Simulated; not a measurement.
**Does relaxation matter for the field gradients of NaTiSi2O6?**

Start: a measured structure from the Crystallography Open Database (COD), taken as it stands.

Space group C2/c (No. 15); a = 9.7020, b = 8.8798, c = 5.3045 Å, β = 106.83°.

| site | Wyckoff | site symmetry | x | y | z |
| --- | --- | --- | --- | --- | --- |
| Na | 4e | 2 | 0.5000 | 0.8016 | 0.7500 |
| Ti | 4e | 2 | 0.5000 | 0.4020 | 0.7500 |
| Si | 8f | 1 | 0.2920 | 0.0891 | 0.7407 |
| O9 | 8f | 1 | 0.1169 | 0.0793 | 0.6456 |
| O13 | 8f | 1 | 0.3609 | 0.2529 | 0.8039 |
| O17 | 8f | 1 | 0.3520 | 0.0080 | 0.5153 |

One atom of each set is listed; the run and its k-mesh use a cell of 20 atoms with edges of 6.58, 6.58, 5.30 Å.

Computed with an electronic-structure code: DFT, PBE, plane waves and PAW, scalar-relativistic, collinear spin, 420 eV cutoff, Γ-centred 5×5×7 k-points, Fermi–Dirac smearing 0.05 eV. Start moments as typed (μB): 1 on each Ti, none on the rest.

The largest force at the start is 0.61 eV/Å. Relaxing the ions at fixed cell moves them by 0.085 Å at most (atom 3, Ti) and 0.054 Å rms.

```tsv
site	moved (Å)	first shell before	first shell after	V_zz before (10²¹ V/m²)	η before
Na	0.003	8 O at 2.41–2.84 Å	8 O at 2.37–2.81 Å	1.23	0.18
Ti	0.085	6 O at 1.97–2.11 Å	6 O at 1.99–2.11 Å	3.36	0.60
Si	0.046	4 O at 1.60–1.65 Å	4 O at 1.61–1.66 Å	-3.01	0.13
O9	0.062	1 Si at 1.63 Å, 2 Ti at 2.08–2.11 Å; also 1 Na at 2.42 Å	1 Si at 1.64 Å, 2 Ti at 2.09–2.11 Å; also 1 Na at 2.38 Å	4.85	0.57
O13	0.059	1 Si at 1.60 Å, 1 Ti at 1.97 Å, angle 148°; also 1 Na at 2.41 Å	1 Si at 1.61 Å, 1 Ti at 1.99 Å, angle 148°; also 1 Na at 2.37 Å	5.61	0.15
O17	0.039	2 Si at 1.64–1.65 Å, angle 140°	2 Si at 1.65–1.66 Å, angle 140°	8.73	0.13
```

(1) What are V_zz and η after the relaxation?

Results:

(1) 

```tsv
site	V_zz after	η after	change of V_zz
Na	1.22	0.26	-0.01
Ti	-1.58	0.22	–
Si	-2.96	0.21	+0.05
O9	5.20	0.52	+0.35
O13	6.13	0.11	+0.52
O17	9.11	0.15	+0.38
```

The largest change of V_zz along a kept axis is on O13, from 5.61 to 6.13. The whole tensor moves most on Ti, by 2.40 along its most changed direction. In per cent, |V_zz| changes by -2 on Si, +4 to +9 on O (all sites that start above 2, bar those whose gradient vanishes or changes sign or whose main axis turns by over 40°). On Ti the largest principal value lies along another axis in the second run, so the two V_zz can't be compared directly. The electronic state changes along with the positions (a gap opens), so the changes aren't those of geometry alone.

All moments are parallel here, as the start or the cell imposes; many such compounds order antiparallel, where fields and spin densities carried over to other atoms largely cancel.
Before: With no gap above 0.1 eV, as in a metal, the gradients converge slowly in k; expect changes of a tenth or more on a denser mesh. Semilocal functionals can leave a metal where correlation in the d or f shell opens a gap in the real compound, and that would change the values at and beside Ti. The magnetic order is the one that the run reached from its start moments, not necessarily the measured one (the real compound may not order at all).
After: At this cell the principal stresses reach 5 GPa in size with PBE, which can matter for small gradients. With a gap of 0.16 eV under a smearing of 0.05 eV the band edges are partly filled, so small gradients can hang on the smearing and the k-mesh. The magnetic order is the one that the run reached from its start moments, not necessarily the measured one.

Of two timed runs behind this (inputs of 20 atoms), the shorter took 73 s of wall time and the longer 3.5 min, on 4 threads of Intel Xeon Platinum 8375C (Ice Lake). Launch command: `dft run input.yaml --threads 4 --pin off --max-ram 8192MiB --backend cpu --events-out ev --progress --plain --runs-dir out`. The hosts were shared, and the program was a development build.
